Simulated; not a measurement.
Fe:

```xyz
1
Lattice="0.0000 1.9417 1.9651 1.4984 0.0000 1.9651 1.4984 1.9417 0.0000" Properties=species:S:1:pos:R:3 pbc="T T T"
Fe    0.0000    0.0000    0.0000
```

Base run:

* Program: an electronic-structure code
* Functional: PBEsol
* Potentials or basis: built-in PAW
* Cutoff: 420 eV (not typed: the program's choice for these potentials)
* k mesh: 11 × 11 × 11
* Occupations: fermi-dirac, width 0.05 eV
* Spin: collinear spin, ferromagnetic start
* Starting moments: [4.5] μB
* Fixed moment: 4.5 μB

Its results: pressure 95.9 GPa; site moments Fe +3.99 μB.

Task: After a change of settings the same cell gave: pressure 12.7 GPa; site moments Fe +2.94 μB. Which change was it?
A. fixed moment from 4.5 μB to 0.8 μB; moments at the start from [4.5] to [0.8]
B. fixed moment from 4.5 μB to 3 μB; moments at the start from [4.5] to [3.0]
C. fixed moment from 4.5 μB to 3.8 μB; moments at the start from [4.5] to [3.8]
D. fixed moment from 4.5 μB to 6 μB; moments at the start from [4.5] to [6.0]

Result: B.

Caveats: the total moment is fixed, so each spin has its own Fermi level; the PAW data sets come from PBE, with cores solved anew for the run's functional, which leaves a small shift of forces and pressure; the thresholds are loose for stress; the pressure on the cell as given is tens of GPa (some runs).

Time and hardware: 7 timed runs behind this (PBEsol single point) took 3.1 to 5.7 s of wall time each (median 4.3 s), on 2 threads of AMD EPYC 7R43 (Zen 3). Launch command: `dft run input.yaml --threads 2 --pin off --max-ram 5632MiB --backend cpu --events-out ev --progress --plain --runs-dir out`. The hosts were shared, and the program was a development build.
